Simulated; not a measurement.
# Zr2Au: energy and pressure over a range of volumes

One table from this session's results is given with a row withheld; the runs are named, their logs left out.

Method: DFT PBEsol, scalar-relativistic.

### The starting structure

Symmetry: I4/mmm, No. 139, tetragonal system. Conventional cell: a = 3.272 Å, b = 3.272 Å, c = 11.500 Å, α = 90.00°, β = 90.00°, γ = 90.00°. Zr (site symmetry 4mm) has 4 Au at 2.96 Å and 8 Zr at 3.10 to 3.27 Å in its first shell of neighbours. Au (site symmetry 4/mmm) is surrounded by 8 Zr at 2.96 Å and 4 Au at 3.27 Å.

Structure file:

```xyz
3
Lattice="-1.6360 1.6360 5.7500 1.6360 -1.6360 5.7500 1.6360 1.6360 -5.7500" Properties=species:S:1:pos:R:3 pbc="T T T"
Zr    0.0000    0.0000    3.9100
Zr    0.0000    0.0000    7.5900
Au    0.0000    0.0000    0.0000
```

Atoms are numbered in the order of the input: Zr1, Zr2, Au3.

Set-up of the first run:

File input.yaml:

```yaml
crystal:
  lattice:
    - [-1.6138891814, 1.6138891814, 5.672287771]
    - [1.6138891814, -1.6138891814, 5.672287771]
    - [1.6138891814, 1.6138891814, -5.672287771]
  atoms:
    - { symbol: Zr, position: [0.34, 0.34, 0.0] }
    - { symbol: Zr, position: [0.66, 0.66, 0.0] }
    - { symbol: Au, position: [0.0, 0.0, 0.0] }
kpoints:
  mp_grid: { grid: [17, 17, 17] }
  band_path:
    path:
      - [0.0, 0.0, 0.0]
      - [0.0, 0.0, 0.5]
      - [0.25, 0.25, 0.25]
      - [0.0, 0.5, 0.0]
      - [0.0, 0.0, 0.0]
      - [0.5, 0.5, -0.5]
      - [0.270238155, 0.729761845, -0.270238155]
      - [-0.270238155, 0.270238155, 0.270238155]
      - [0.0, 0.0, 0.0]
    npoints: 5
scf:
  occupations: { method: fermi_dirac, width: 0.05 }
hamiltonian:
  xc: pbesol
  pseudopotentials: { kind: all_electron, lapw: { basis_error: 0.0005 } }
output:
  forces: true
  stress: true
  eigenvalues: true
```

Launch:

```sh
$ dft run input.yaml --threads 1 --pin off --max-ram 4096MiB --backend cpu --events-out ev --progress --plain --runs-dir out
```

Among the steps run: Volume × 0.96, LAPW; Volume × 0.96, PAW; Volume × 0.96, crystal datasets; Volume × 0.99, LAPW; Volume × 0.99, PAW; Volume × 0.99, crystal datasets; Volume × 1.02, LAPW; Volume × 1.02, PAW; Volume × 1.02, crystal datasets; Volume × 1.06, LAPW; Volume × 1.06, PAW; Volume × 1.06, crystal datasets.

One of the session's tables, all rows but one given; the rest of the session is left out.

| method | volume (Å³/atom) | largest force (eV/Å) |
| --- | --- | --- |
| LAPW | 19.699 | 0.018 |
| LAPW | 20.315 | 0.041 |
| LAPW | 20.930 | 0.056 |
| LAPW | 21.751 | 0.063 |
| PAW | 19.699 | ? |
| PAW | 20.315 | 0.039 |
| PAW | 20.930 | 0.054 |
| PAW | 21.751 | 0.061 |
| crystal datasets | 19.699 | 0.018 |
| crystal datasets | 20.315 | 0.041 |
| crystal datasets | 20.930 | 0.056 |
| crystal datasets | 21.751 | 0.063 |

Q: Estimate the row for PAW, 19.699 from the others.

**Answer.** largest force (eV/Å): 0.016. In the column «largest force (eV/Å)» it is the lowest.

Caveats from the session: Warnings in the runs' records: gradients without spin orbit, crystal datasets made.

Timing: 12 timed runs behind this (inputs of 3 atoms) took 32 s to 8.3 min of wall time each (median 2.3 min), on one thread of Arm Neoverse V1. The hosts were shared, and the program was a development build.
